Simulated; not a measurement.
P, a slab with vacuum:

```
CELL_PARAMETERS angstrom
3.28373 0.00000 0.00000
0.00000 34.85703 0.00000
0.00000 0.00000 4.63208
ATOMIC_POSITIONS crystal
P 0.50000 0.97026 0.90785
P 0.50000 0.02974 0.09215
P 0.00000 0.02974 0.40785
P 0.00000 0.97026 0.59215
```

The slab is cut from a database's or a generator's crystal, which needn't be the stable form of the element.

Base run:

| Item | Value |
| --- | --- |
| Program | unnamed code |
| Functional | PBEsol |
| Potentials or basis | all-electron LAPW, scalar-relativistic |
| Cutoff | 249 eV |
| Density cutoff | 996 eV |
| Basis error allowed | 0.001 eV/atom |
| k mesh | 8 × 1 × 6 |
| Occupations | fermi-dirac, width 0.05 eV |
| Spin | no spin polarisation |

Its results: band gap on the k mesh 0.89 eV, direct; largest force 0.269 eV/Å.

Q: The run is repeated on the same cell with these changes: functional from PBEsol to r2SCAN; basis error allowed from 0.001 eV/atom to 0.002 eV/atom. What comes out?

A: Band gap on the k mesh 1.11 eV, direct; largest force 0.104 eV/Å.

Not every run made on this cell is shown here.

Wall times with 4 atoms in the input: PBEsol single point, 25 s on 2 threads of Arm Neoverse V2; r2SCAN band structure, 84 s on 2 threads of Arm Neoverse V1. The times give a sense of scale, and aren't a controlled comparison. The hosts were shared, and the program was a development build.
